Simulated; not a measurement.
SrOsO₃, space group Pm-3m, a scan of the Hubbard U

Program: the Python package of the program (0.2.0).

At the Python prompt:
```pycon
>>> import dft as az
>>> import numpy as np
>>> from tabulate import tabulate
>>> def count_gap(report):
...     # lowest empty less highest filled band, counting bands; zero where they overlap
...     return max(report.get('gap_by_band_count_ev') or 0.0, 0.0)
...
>>> lattice = az.Lattice.of(
...     [3.992358, 0.0, 0.0],
...     [0.0, 3.992358, 0.0],
...     [0.0, 0.0, 3.992358],
... )
>>> sites = [
...     ('Sr', [0.0, 0.0, 0.0]),
...     ('Os', [0.5, 0.5, 0.5]),
...     ('O', [0.5, 0.5, 0.0]),
...     ('O', [0.5, 0.0, 0.5]),
...     ('O', [0.0, 0.5, 0.5]),
... ]
>>> crystal = az.Crystal(lattice=lattice)
>>> for symbol, position in sites:
...     crystal = crystal.atom(symbol, position)
...
>>> base = (
...     crystal.calculation()
...     .functional(az.Functional.PBESOL)
...     .kpoints(spacing=0.26)
...     .occupations(az.OccupationsMethod.METHFESSEL_PAXTON, width=0.05)
...     .band_table()
... )
>>> rows = []
>>> for u in [1.0, 3.0, 5.0, 7.0]:
...     summary = base.hubbard('Os', 'd', u_eff=u).run(threads=1, backend='cpu').report
...     shell = summary['hubbard']['n_scf']
...     rows.append((u, count_gap(summary), sum(shell) / len(shell), summary['n_iterations']))
...
DeckWarning: basis.ecutwfc = 420 eV, auto-derived from the records' recommended cutoffs: set by Sr (normal level)
>>> print(tabulate(rows, headers=['U_eff eV', 'gap by band count eV', 'Os d occupation (projector)', 'iterations'], floatfmt='.4f', tablefmt='plain'))
  U_eff eV    gap by band count eV    Os d occupation (projector)    iterations
    1.0000                  0.0000                         6.2273             9
    3.0000                  0.0000                         6.2512             9
    5.0000                  0.0000                         6.2760             9
    7.0000                  0.0000                         6.3014             9
```

The run is spin-unpolarised. For a metal this k-point mesh is coarse: on a finer one energies can move by several to tens of meV an atom and pressures by half a GPa or more, differences at one mesh by less. A gap by band count of zero or less means overlapping bands, a metal. A Hubbard U without spin forces both spins into the same orbitals, which can open a gap or pick a state that a spin-polarised run wouldn't. The structure comes from a database of computed cells and needn't be a stable or known phase. Levels are Kohn-Sham eigenvalues on this mesh, without spin-orbit coupling. Warnings are shown shortened and without file and line. Shell occupations and the effect of U depend on the projectors; a run with no .spin step is spin-unpolarised, and each U may end in a state that isn't the lowest. Wall time of the script: 13 s on 1 thread of Arm Neoverse V1 (shared host), peak memory 0.42 GiB.
